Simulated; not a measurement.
Input of a run:

File input.yaml:

```yaml
crystal:
  lattice:
    - [1.50659145, 0.8698309792, 5.3990454898]
    - [-1.50659145, 0.8698309792, 5.3990454898]
    - [0.0, -1.7396619584, 5.3990454898]
  atoms:
    - { symbol: Ti, position: [0.5, 0.5, 0.5] }
    - { symbol: Na, position: [0.0, 0.0, 0.0] }
    - { symbol: O, position: [0.23619639, 0.23619639, 0.23619639] }
    - { symbol: O, position: [0.76380361, 0.76380361, 0.76380361] }
hamiltonian:
  xc: pbesol
  pseudopotentials: { kind: paw }
  dispersion: d3bjatm
kpoints:
  mp_grid: { grid: [10, 10, 10] }
scf:
  occupations: { method: fermi_dirac, width: 0.05 }
output:
  forces: true
  stress: true
  eigenvalues: true
relax:
  f_tol: 0.01
  max_steps: 40
  cell: { stress_tol: 0.05 }
```

Potentials or basis: built-in PAW.

Launch:

```console
$ dft run input.yaml --threads 2 --pin off --max-ram 5632MiB --backend cpu --events-out ev --progress --plain --runs-dir out
```

Problem. Estimate the relaxed volume.

Solution. 10.08 Å³/atom.

Problem. Estimate the space group after relaxing (to 0.05 Å).

Solution. R-3m (No. 166).

Problem. Predict the band gap on the k mesh.

Solution. None (metal or under the smearing width).

Problem. Predict the relaxed cell.

Solution. a = 5.678 Å, b = 5.678 Å, c = 5.678 Å, α = 29.91°, β = 29.91°, γ = 29.91°.

Final structure:
```cif
data_structure
_symmetry_space_group_name_H-M 'P 1'
_symmetry_Int_Tables_number 1
_cell_length_a 5.6782
_cell_length_b 5.6782
_cell_length_c 5.6782
_cell_angle_alpha 29.908
_cell_angle_beta 29.908
_cell_angle_gamma 29.908
_cell_volume 40.31
loop_
_atom_site_label
_atom_site_type_symbol
_atom_site_fract_x
_atom_site_fract_y
_atom_site_fract_z
_atom_site_occupancy
Ti1 Ti 0.50000 0.50000 0.50000 1
Na1 Na 0.00000 0.00000 0.00000 1
O1 O 0.23734 0.23734 0.23734 1
O2 O 0.76266 0.76266 0.76266 1
```

Caveat: the pressure holds a Pulay correction of +0.6 GPa for the finite cutoff; an odd number of electrons without spin polarisation forces a metal; a magnetic or distorted state may lie lower; semilocal functionals often make such compounds metallic where correlation or magnetic order opens a gap, which also shifts bond lengths; pairwise dispersion overbinds metals, which lowers pressure and volume; the PAW data sets come from PBE, with cores solved anew for the run's functional, which leaves a small shift of forces and pressure.

Time and hardware: the run behind this (4 atoms in its input) needed 25 s of wall time on 2 threads of Arm Neoverse V1, with a peak memory of 0.41 GiB. The host was shared, and the program was a development build.
